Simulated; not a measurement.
The system is NiBi.

```
CELL_PARAMETERS angstrom
4.11794 0.00000 0.00000
-2.05897 3.56624 0.00000
0.00000 0.00000 5.24381
ATOMIC_POSITIONS crystal
Bi 0.66667 0.33333 0.75000
Bi 0.33333 0.66667 0.25000
Ni 0.00000 0.00000 0.00000
Ni 0.00000 0.00000 0.50000
```

The cell comes from a database or a generator and needn't be the stable form of this composition.

```yaml
Program: an electronic-structure code
Task: relaxation of cell and atoms
Functional: LDA
Potentials_or_basis: built-in PAW
Cutoff: "420 eV (not typed: the program's choice for these potentials)"
k_mesh: 8 × 8 × 5
Occupations: fermi-dirac, width 0.05 eV
Spin: collinear spin, ferromagnetic start
Starting_moments: "[0.0, 0.0, 1.0, 1.0] μB"
```

At the start: volume 19.25 Å³/atom.

Q: How do energy, volume and symmetry change on relaxing?

A: It ends after 6 steps and the volume is 18.28 Å³/atom (-5.0 %); space group P6_3/mmc (No. 194, to 0.05 Å); moment 0.00 μB per cell.

Step by step:
```tsv
step	energy change (eV)	largest force (eV/Å)	volume (Å³)
1	0.0000	0.0000	77.01
2	-0.0414	0.0000	70.85
3	-0.0689	0.0000	73.40
4	-0.0695	0.0000	73.17
5	-0.0696	0.0000	73.14
6	-0.0683	0.0000	73.14
```

Final structure:
```
Bi Ni
1.0
     4.05988    0.00000    0.00000
    -2.02994    3.51596    0.00000
     0.00000    0.00000    5.12366
Bi Ni
2 2
Direct
  0.66667 0.33333 0.75000
  0.33333 0.66667 0.25000
  0.00000 0.00000 0.00000
  0.00000 0.00000 0.50000
```

Caveat: the plane-wave basis is chosen anew once the cell has moved, so the energies of steps on either side of that aren't comparable; the PAW data sets come from PBE, with cores solved anew for the run's functional, which leaves a small shift of forces and pressure; the starting moments weren't kept.

Timing: the LDA cell relaxation behind this (4 atoms in its input) took 45 s on 2 threads of Arm Neoverse V1, with a peak memory of 0.46 GiB. The command was `dft run input.yaml --threads 2 --pin off --max-ram 5632MiB --backend cpu --events-out ev --progress --plain --runs-dir out`. The host was shared with other jobs. The program was a development build.
